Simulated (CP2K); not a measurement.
# CuPd (R-3m) in CP2K: reference runs

Reference runs on CuPd: the cell as given.

Everything below comes from runs of CP2K 2026.2. Logs are shortened: lines on timing, memory, paths and dates and some standing lists are left out, and cuts for length are marked.

## 1. The structure

It takes space group R-3m (No. 166, trigonal). The conventional cell has a = 2.709 Å, b = 2.709 Å, c = 12.657 Å, α = 90.00°, β = 90.00°, γ = 120.00°. Pd (site symmetry -3m) has 6 Cu at 2.63 Å and 6 Pd at 2.71 Å as nearest neighbours. Around Cu (site symmetry -3m) lie 6 Pd at 2.63 Å and 6 Cu at 2.71 Å.

The cell comes from a database or a generator and needn't be the stable form of this composition.

## 2. Single point, PBEsol

Input file cupd_scf.inp:

```
&GLOBAL
  PROJECT cupd_scf
  RUN_TYPE ENERGY_FORCE
  PRINT_LEVEL LOW
&END GLOBAL
&FORCE_EVAL
  METHOD QS
  STRESS_TENSOR ANALYTICAL
  &DFT
    BASIS_SET_FILE_NAME BASIS_MOLOPT_UZH
    POTENTIAL_FILE_NAME POTENTIAL_UZH
    &MGRID
      CUTOFF 500
      REL_CUTOFF 60
      NGRIDS 5
    &END MGRID
    &QS
      METHOD GPW
      EPS_DEFAULT 1.0E-10
    &END QS
    &KPOINTS
      SCHEME MONKHORST-PACK 11 11 11
      GAMMA_CENTERED T
      SYMMETRY T
      SYMMETRY_BACKEND SPGLIB
    &END KPOINTS
    &SCF
      SCF_GUESS ATOMIC
      EPS_SCF 1.0E-6
      MAX_SCF 100
      ADDED_MOS 16
      CHOLESKY OFF
      EPS_EIGVAL 1.0E-7
      &DIAGONALIZATION ON
        ALGORITHM STANDARD
      &END DIAGONALIZATION
      &MIXING ON
        METHOD BROYDEN_MIXING
        ALPHA 0.4
        BETA 1.5
        NBUFFER 8
      &END MIXING
      &SMEAR ON
        METHOD FERMI_DIRAC
        ELECTRONIC_TEMPERATURE [K] 580.226
      &END SMEAR
    &END SCF
    &XC
      &XC_FUNCTIONAL
        &GGA_X_PBE_SOL
        &END GGA_X_PBE_SOL
        &GGA_C_PBE_SOL
        &END GGA_C_PBE_SOL
      &END XC_FUNCTIONAL
    &END XC
    &PRINT
      &KPOINTS ON
      &END KPOINTS
      &MULLIKEN ON
      &END MULLIKEN
      &MO ON
        ENERGIES T
        OCCUPATION_NUMBERS T
        &EACH
          QS_SCF 0
        &END EACH
        ADD_LAST NUMERIC
      &END MO
      &LOWDIN ON
      &END LOWDIN
      &HIRSHFELD ON
        SHAPE_FUNCTION DENSITY
      &END HIRSHFELD
      &E_DENSITY_CUBE ON
        STRIDE 2
      &END E_DENSITY_CUBE
      &V_HARTREE_CUBE ON
        STRIDE 2
      &END V_HARTREE_CUBE
      &ELF_CUBE ON
        STRIDE 2
      &END ELF_CUBE
    &END PRINT
  &END DFT
  &SUBSYS
    &CELL
      A 4.4995647906 0.0000000000 0.0000000000
      B 3.6839846814 2.5834744381 0.0000000000
      C 3.6839846814 1.1630014931 2.3068956846
      PERIODIC XYZ
    &END CELL
    &COORD
      SCALED
      Pd  0.5000000000 0.5000000000 0.5000000000
      Cu  0.0000000000 0.0000000000 0.0000000000
    &END COORD
    &KIND Pd
      BASIS_SET TZVP-MOLOPT-PBE-GTH-q18
      POTENTIAL GTH-PBE-q18
    &END KIND
    &KIND Cu
      BASIS_SET TZVP-MOLOPT-PBE-GTH-q11
      POTENTIAL GTH-PBE-q11
    &END KIND
    &PRINT
      &ATOMIC_COORDINATES ON
      &END ATOMIC_COORDINATES
      &CELL ON
      &END CELL
      &SYMMETRY ON
      &END SYMMETRY
    &END PRINT
  &END SUBSYS
  &PRINT
    &FORCES ON
    &END FORCES
    &STRESS_TENSOR ON
    &END STRESS_TENSOR
  &END PRINT
&END FORCE_EVAL
```

Potentials or basis: POTENTIAL_UZH Pd GTH-PBE-q18, Cu GTH-PBE-q11; TZVP-MOLOPT-PBE-GTH basis.

Run with:

```bash
OMP_NUM_THREADS=1 cp2k.psmp -i cupd_scf.inp -o cupd_scf.out
```

cupd_scf.out:

```text

 CP2K| version string:                                       CP2K version 2026.2
 CP2K| Input file name                                              cupd_scf.inp

 GLOBAL| Force Environment number                                              1
 GLOBAL| Basis set file name                                    BASIS_MOLOPT_UZH
 GLOBAL| Potential file name                                       POTENTIAL_UZH
 GLOBAL| MM Potential file name                                     MM_POTENTIAL
 GLOBAL| Coordinate file name                                      __STD_INPUT__
 GLOBAL| Method name                                                        CP2K
 GLOBAL| Project name                                                   cupd_scf
 GLOBAL| Run type                                                   ENERGY_FORCE
 GLOBAL| FFT library                                                       FFTW3
[... 8 lines left out ...]
 GLOBAL| CPU model name                                                  UNKNOWN

 CELL| Volume [angstrom^3]:                                            26.816533
 CELL| Vector a [angstrom]:       4.500     0.000     0.000   |a| =     4.499565
 CELL| Vector b [angstrom]:       3.684     2.583     0.000   |b| =     4.499565
 CELL| Vector c [angstrom]:       3.684     1.163     2.307   |c| =     4.499565
 CELL| Angle (b,c), alpha [degree]:                                    35.040895
 CELL| Angle (a,c), beta  [degree]:                                    35.040895
 CELL| Angle (a,b), gamma [degree]:                                    35.040895
 CELL| Numerically orthorhombic:                                              NO
 CELL| Periodicity                                                           XYZ

 CELL_REF| Volume [angstrom^3]:                                        26.816533
 CELL_REF| Vector a [angstrom     4.500     0.000     0.000   |a| =     4.499565
 CELL_REF| Vector b [angstrom     3.684     2.583     0.000   |b| =     4.499565
 CELL_REF| Vector c [angstrom     3.684     1.163     2.307   |c| =     4.499565
 CELL_REF| Angle (b,c), alpha [degree]:                                35.040895
 CELL_REF| Angle (a,c), beta  [degree]:                                35.040895
 CELL_REF| Angle (a,b), gamma [degree]:                                35.040895
 CELL_REF| Numerically orthorhombic:                                          NO
 CELL_REF| Periodicity                                                       XYZ

[... 8 lines left out ...]
 TOTAL NUMBERS AND MAXIMUM NUMBERS

  Total number of            - Atomic kinds:                                   2
                             - Atoms:                                          2
                             - Shell sets:                                     2
                             - Shells:                                        21
                             - Primitive Cartesian functions:                 13
                             - Cartesian basis functions:                     81
                             - Spherical basis functions:                     69

  Maximum angular momentum of- Orbital basis functions:                        3
                             - Local part of the GTH pseudopotential:          2
                             - Non-local part of the GTH pseudopotential:      4

 MODULE QUICKSTEP: ATOMIC COORDINATES IN ANGSTROM

   Atom Kind Element         X             Y             Z       Z(eff)     Mass
      1    1 Pd   46      5.933767      1.873238      1.153448  18.0000 106.4200
      2    2 Cu   29      0.000000      0.000000      0.000000  11.0000  63.5460
[... 127 lines left out ...]
  Exchange-correlation energy:                                -20.04400769979078
  Electronic entropic energy:                                  -0.00023141627477
  Fermi energy:                                                 0.39629020397961

  Total energy:                                              -174.20334449302095
  Total energy (extrapolated to T->0):                       -174.20322878488355

 MO| EIGENVALUES AND OCCUPATION NUMBERS FOR K POINT 1
 MO|
 MO|  Index      Eigenvalue [a.u.]        Eigenvalue [eV]             Occupation
 MO|      1              -2.691364             -73.235749               2.000000
 MO|      2              -1.434871             -39.044813               2.000000
 MO|      3              -1.430507             -38.926069               2.000000
 MO|      4              -1.430507             -38.926068               2.000000
 MO|      5               0.161405               4.392043               2.000000
 MO|      6               0.181896               4.949635               2.000000
[... 504 lines left out ...]
 MO|     30               1.688005              45.932959               0.000000
 MO|     31               1.746390              47.521679               0.000000
 MO| Sum:                                                              29.999999
 MO| E(Fermi):            0.396290 a.u.         10.783605 eV

 [... the levels of further k-points ...]

 The electron density is written in Cube    file format to the file:

 cupd_scf-ELECTRON_DENSITY-1_0.cube

 !-----------------------------------------------------------------------------!
                     Mulliken Population Analysis

 #  Atom  Element  Kind  Atomic population                           Net charge
       1     Pd       1         17.786081                              0.213919
       2     Cu       2         11.213919                             -0.213919
 # Total charge                             29.000000                  0.000000

 !-----------------------------------------------------------------------------!

 !-----------------------------------------------------------------------------!
                           Hirshfeld Charges

  #Atom  Element  Kind  Ref Charge     Population                    Net charge
      1       Pd     1      18.000         17.790                         0.210
      2       Cu     2      11.000         11.210                        -0.210

  Total Charge                                                            0.000
 !-----------------------------------------------------------------------------!

 LOWDIN POPULATION ANALYSIS

 #  Atom  Element  Kind  Atomic population                           Net charge
       1     Pd       1         17.817979                              0.182021
       2     Cu       2         11.182021                             -0.182021
 # Total charge                             29.000000                 -0.000000

               ----- ELF is computed on the real space grid -----

 ELF is written in Cube    file format to the file:

 cupd_scf-ELF_S1-1_0.cube

 ENERGY| Total FORCE_EVAL ( QS ) energy [hartree]           -174.203344886186017

 FORCES| Atomic forces [hartree/bohr]
 FORCES|   Atom     x               y               z               |f|
 FORCES|      1 -1.52047960E-13 -6.45421653E-14 -2.40071340E-14   1.66914996E-13
 FORCES|      2  4.29046701E-13  1.92850022E-13  1.23080415E-13   4.86231417E-13
 FORCES| Sum     2.76998741E-13  1.28307857E-13  9.90732807E-14
 FORCES| Total atomic force                                       3.20946606E-13

 STRESS| Analytical stress tensor [bar]
 STRESS|                        x                   y                   z
 STRESS|      x       -1.60692889523E+04   3.53153765134E+03   2.17465320537E+03
 STRESS|      y        3.53153765134E+03  -2.61412120726E+04   6.86940871179E+02
 STRESS|      z        2.17465320537E+03   6.86940871179E+02  -2.68341939628E+04
 STRESS| 1/3 Trace                                            -2.30148983292E+04
 STRESS| Determinant                                          -1.07958298325E+13

 STRESS| Eigenvectors and eigenvalues of the analytical stress tensor [bar]
 STRESS|                        1                   2                   3
 STRESS| Eigenvalues  -2.72571092194E+04  -2.72559207332E+04  -1.45316650351E+04
 STRESS|      x          -0.052802706991     -0.343589242199      0.937634420646
 STRESS|      y          -0.396969543665      0.868789642895      0.296006313785
 STRESS|      z           0.916311658519      0.356582373434      0.182268909634
```

Run time: 6.1 min. Hardware: 1 thread of Arm Neoverse V2, shared host; peak memory 0.59 GiB.

Results:

```
Free energy            : -4740.3141 eV
Pressure               : -2.3 GPa
Band gap on the k mesh : none (metal or under the smearing width)
Mulliken charges       : Pd +0.21; Cu -0.21 e
Hirshfeld charges      : Pd +0.21; Cu -0.21 e
```

Stress tensor (GPa, compression positive):
```
-1.61  0.35  0.22
 0.35 -2.61  0.07
 0.22  0.07 -2.68
```

Caveat: Mulliken charges move with the basis; the potentials were made for another functional, which shifts forces and pressure; the basis of atomic orbitals isn't converged, which shifts pressures, moduli and gaps.
